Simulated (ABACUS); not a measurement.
Crystal: SiOs.

```
Os Si
1.0
     2.93779    0.00000    0.00000
     0.00000    2.93779    0.00000
     0.00000    0.00000    2.93779
Os Si
1 1
Direct
  0.00000 0.00000 0.00000
  0.50000 0.50000 0.50000
```

The cell comes from a database or a generator and needn't be the stable form of this composition.

```yaml
Program: ABACUS 3.10.1
Task: single point
Functional: PBE
Potentials_or_basis: PseudoDojo NC SR 0.4.1 PBE standard
Cutoff: 1007 eV
Density_cutoff: 4027 eV
Basis: plane waves
k_mesh: 9 × 9 × 9
Occupations: fermi-dirac, width 0.05 eV
Spin: no spin polarisation
```

On this cell: pressure 6.3 GPa; largest force zero by symmetry; band gap on the k mesh none (metal or under the smearing width).

The same run follows on a disturbed copy (atoms moved at random, drawn with an rms of 0.05 Å):

```xyz
2
Lattice="2.9378 0.0000 0.0000 0.0000 2.9378 0.0000 0.0000 0.0000 2.9378" Properties=species:S:1:pos:R:3 pbc="T T T"
Os    0.0103   -0.0349    0.0707
Si    1.4818    1.4317    1.4647
```

Question: What does the disturbed cell give?

Answer: The energy (extrapolated to zero smearing) moves by +8.1 meV/atom; pressure 6.9 GPa; largest force 0.435 eV/Å; band gap on the k mesh none (metal or under the smearing width).

Forces in eV/Å, atoms in the order of the input:
```
Os   0.016 -0.014 -0.435
Si  -0.016  0.014  0.435
```

Stress tensor (GPa, compression positive):
```
 7.00  0.00 -0.06
 0.00  7.00  0.05
-0.06  0.05  6.65
```

Time and hardware: of two timed runs behind this (PBE single point; inputs of 2 atoms), the shorter needed 2.2 s of wall time and the longer 20 s, on 4 MPI ranks of Intel Xeon 6975P-C (Granite Rapids). Launch command: `OMP_NUM_THREADS=1 mpirun -np 4 abacus > log`. The hosts were shared with other jobs.
